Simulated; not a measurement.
# MnAu2: equation of state with r2SCAN

MnAu2:

```xyz
3
Lattice="-1.6815 1.6815 4.2960 1.6815 -1.6815 4.2960 1.6815 1.6815 -4.2960" Properties=species:S:1:pos:R:3 pbc="T T T"
Au    0.0000    0.0000    5.5848
Au    0.0000    0.0000    3.0072
Mn    0.0000    0.0000    0.0000
```

```
Program             : unnamed code
Task                : equation of state
Functional          : r2SCAN
Potentials or basis : built-in PAW
Cutoff              : 500 eV
Density cutoff      : 2000 eV
k mesh              : 11 × 11 × 11
Occupations         : fermi-dirac, width 0.05 eV
Spin                : collinear spin, ferromagnetic start
Starting moments    : [0.0, 0.0, 4.0] μB
```

```json
{"Equilibrium volume": "17.08 Å³/atom", "Bulk modulus at fixed shape and positions": "127 GPa", "Pressure derivative of the bulk modulus": "5.6"}
```

Energy against volume, from the lowest point:
```csv
volume (Å³/atom),energy (meV/atom)
15.224,102.56
15.548,66.70
15.872,39.60
16.196,20.22
16.520,7.69
16.843,1.20
17.167,0.00
```

All runs of the series together: 9.3 min on 2 threads of Intel(R) Xeon(R) Processor @ 2.50GHz (Skylake/Cascade Lake), on a shared host.

Caveat: the magnetic or orbital state may not be the lowest; the cell was scaled at fixed shape and fractional positions, which overstates the stiffness of a crystal with free parameters, most of all of layers and chains; the PAW data sets were made with another functional, which shifts forces and pressure a little. The run has no spin-orbit coupling, so splittings on Au are missing.
